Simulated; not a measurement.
Level of theory: DFT PBE, scalar-relativistic, plane waves, PAW. All cells share a 420 eV cutoff and Γ-centred k meshes spaced at most about 0.3 Å⁻¹ (about 0.25 or finer for metals, 2π included). No spin polarisation.

Each guess is relaxed in cell and atoms at zero pressure, on a coarse mesh first where it starts far from rest and then on a converged one. The steps can't lower the symmetry of the start, but it can rise. Energies are static (0 K, no zero-point motion).

This guess for LaPt2 isn't its lowest structure:

```cif
data_structure
_symmetry_space_group_name_H-M 'P-3m1'
_symmetry_Int_Tables_number 164
_cell_length_a 3.6250
_cell_length_b 3.6250
_cell_length_c 6.0873
_cell_angle_alpha 90.000
_cell_angle_beta 90.000
_cell_angle_gamma 120.000
_cell_volume 69.27
loop_
_atom_site_label
_atom_site_type_symbol
_atom_site_symmetry_multiplicity
_atom_site_Wyckoff_symbol
_atom_site_fract_x
_atom_site_fract_y
_atom_site_fract_z
_atom_site_occupancy
La1 La 1 a 0.00000 0.00000 0.00000 1
Pt1 Pt 2 d 0.66667 0.33333 0.75588 1
```

Task: What does it relax into?

Result: P-3m1 at 23.1 Å³/atom → P6/mmm (AlB2 type) at 23.3 Å³/atom. Conventional cell: a = 4.511 Å, c = 3.961 Å. Around La lie 12 Pt at 3.27 Å, 2 La at 3.96 Å and 6 La at 4.51 Å; around Pt lie 3 Pt at 2.60 Å and 6 La at 3.27 Å.

```yaml
crystal:
  lattice:
    - [4.51134, 0.00000, 0.00000]
    - [-2.25567, 3.90694, 0.00000]
    - [0.00000, 0.00000, 3.96055]
  atoms:
    - { symbol: La, position: [0.00000, 0.00000, 0.00000] }
    - { symbol: Pt, position: [0.33333, 0.66667, 0.50000] }
    - { symbol: Pt, position: [0.66667, 0.33333, 0.50000] }
```

Task: How far does this end lie above the lowest form of LaPt2 relaxed in the same way, and what is that form?

Result: It lies 89 meV/atom above the lowest of the 3 forms computed, a structure that the Crystallography Open Database (COD) lists, of the cubic Laves (C15) type. Space group Fd-3m (No. 227), cubic, a = 7.862 Å. Around La lie 12 Pt at 3.26 Å and 4 La at 3.40 Å; Pt is surrounded by 6 Pt at 2.78 Å and 6 La at 3.26 Å. That form has 20.2 Å³/atom and no gap on its mesh, nor has the guess's end. Counting all near atoms (those within 1.25 times the shortest distance at each site; a plus sign parts nearer from farther groups), the guess's end has La 12+2, Pt 3 and the lowest form has La 16, Pt 6+6.

Spin–orbit coupling, which can matter for Pt, is left out. Some structure types and database cells were kept out of the candidates from the start, so a known form may be missing.
